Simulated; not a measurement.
ThTe across functionals

```yaml
crystal:
  lattice:
    - [3.82700, 0.00000, 0.00000]
    - [0.00000, 3.82700, 0.00000]
    - [0.00000, 0.00000, 3.82700]
  atoms:
    - { symbol: Th, position: [0.00000, 0.00000, 0.00000] }
    - { symbol: Te, position: [0.50000, 0.50000, 0.50000] }
```

Atoms are numbered in the order listed.

The cell is COD entry 9008792, as deposited and not checked against the literature; nothing was relaxed.

No spin–orbit coupling, which matters for the heavy atoms here.

One fixed cell is solved with several functionals by frozen-core PAW, scalar-relativistically. A positive pressure means that the functional wants a larger cell.

The PAW files were made with PBE; their cores are remade for each functional.

The runs use a Γ-centred 9×9×9 k mesh, Fermi–Dirac smearing of 0.05 eV, cutoff 420 eV, no spin polarisation.

Cutoffs: PBE 420 eV, LDA 420 eV, PBEsol 420 eV, r²SCAN 500 eV.

| setting | P (GPa) | lowest level at Γ above −25 eV, from the valence-band top or, without a gap, the Fermi level (eV) |
| --- | --- | --- |
| PBE | ? | -17.77 |
| LDA | -3.39 | -17.79 |
| PBEsol | -1.88 | -17.74 |
| r²SCAN | ? | -18.55 |

Problem. Give the missing entry: row "r²SCAN", column "P (GPa)".

Solution. 2.66.

Problem. Give the missing entry: row "PBE", column "P (GPa)".

Solution. 1.83.

Time and hardware: 4 timed runs behind this (inputs of 2 atoms) took 5.8 to 13 s of wall time each, on one thread of AMD EPYC 7571 (where recorded). Some hosts were shared with other jobs. The program was a development build.
